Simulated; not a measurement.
# NbSnS2: the cost of one run

Computed with an electronic-structure code (DFT PBE, PAW, plane waves, scalar-relativistic, unless a step's input says otherwise).

**1. Starting point**

Symmetry: P6_3/mmc, No. 194, hexagonal system. Conventional cell: a = 3.324 Å, b = 3.324 Å, c = 17.370 Å, α = 90.00°, β = 90.00°, γ = 120.00°. S (site symmetry 3m) is surrounded by 3 Nb at 2.48 Å and 1 Sn at 2.78 Å. Nb (site symmetry -6m2) has 6 S at 2.48 Å as nearest neighbours. Around Sn (site symmetry -3m) lie 2 S at 2.78 Å.

Coordinates:

```
S Nb Sn
1.0
     3.32400    0.00000    0.00000
    -1.66200    2.87867    0.00000
     0.00000    0.00000   17.37000
S Nb Sn
4 2 2
Direct
  0.00000 0.00000 0.16000
  0.00000 0.00000 0.66000
  0.00000 0.00000 0.34000
  0.00000 0.00000 0.84000
  0.33333 0.66667 0.25000
  0.66667 0.33333 0.75000
  0.00000 0.00000 0.00000
  0.00000 0.00000 0.50000
```

Atoms are counted from 1 in the order of input.yaml (Sn8 and so on).

Planned first: parallel moments, plain SCF; opposed moments +-, plain SCF; no spin polarisation; spin on, no moments given (the program may seed its own), plain SCF. What is tried next depends on their ends.

“Plain SCF” means no search for lower states. 

The total moment includes the space between the atomic spheres.

**2. Parallel moments, plain SCF**

Input file input.yaml:

```yaml
crystal:
  lattice:
    - [3.32400067, 0.0, 0.0]
    - [-1.66200034, 2.87866903, 0.0]
    - [0.0, 0.0, 17.37]
  atoms:
    - { symbol: S, position: [0.0, 0.0, 0.16] }
    - { symbol: S, position: [0.0, 0.0, 0.66] }
    - { symbol: S, position: [0.0, 0.0, 0.34] }
    - { symbol: S, position: [0.0, 0.0, 0.84] }
    - { symbol: Nb, position: [0.33333333, 0.66666667, 0.25], spin: 1.0 }
    - { symbol: Nb, position: [0.66666667, 0.33333333, 0.75], spin: 1.0 }
    - { symbol: Sn, position: [0.0, 0.0, 0.0] }
    - { symbol: Sn, position: [0.0, 0.0, 0.5] }
magnetization:
  spin_polarized: true
hamiltonian:
  xc: pbe
  pseudopotentials: { kind: paw }
basis:
  ecutwfc: 420
kpoints:
  mp_grid: { grid: [6, 6, 1] }
scf:
  occupations: { method: fermi_dirac, width: 0.03 }
  lower_state_search: "off"
output:
  forces: true
  stress: true
```

Q: Estimate wall time and peak memory on 2 threads of an x86-64 CPU, shared host.

About 4.5 s, with a peak of 0.57 GiB.
